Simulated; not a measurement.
TiMo: the effect of functional

TiMo:

```xyz
2
Lattice="1.5610 -2.3122 0.0000 1.5610 2.3122 0.0000 0.0000 0.0000 4.1639" Properties=species:S:1:pos:R:3 pbc="T T T"
Mo    0.0000    0.0000    0.0000
Ti    1.5610    0.0000    2.0820
```

The cell comes from a database or a generator and needn't be the stable form of this composition.

The cell isn't the ideal one: volume scaled by 0.94.

Alike in all runs:

| Quantity | Value |
| --- | --- |
| Program | unnamed code |
| Task | single point |
| Potentials or basis | built-in PAW |
| k mesh | 10 × 10 × 6 |
| Occupations | fermi-dirac, width 0.05 eV |
| Spin | no spin polarisation |

**Question.** One run gave: pressure 10.2 GPa. Which functional did it use?
A. PBEsol
B. LDA
C. r2SCAN

**Answer.** C.

```tsv
functional	cutoff	pressure (GPa)
LDA	420 eV (not typed: the program's choice for these potentials)	-0.6
PBEsol	420 eV (not typed: the program's choice for these potentials)	4.7
r2SCAN	500 eV (not typed: the program's choice for these potentials)	10.2
```

Caveats: the PAW data sets come from PBE, with cores solved anew for the run's functional, which leaves a small shift of forces and pressure.

Wall-clock times with 2 atoms in the input: LDA single point, 3.9 s; PBEsol single point, 3.9 s; r2SCAN single point, 8.2 s. They ran on one thread of Intel Xeon at 2.3 GHz. Each time covers all that its run computed. The hosts were shared with other jobs. The program was a development build.
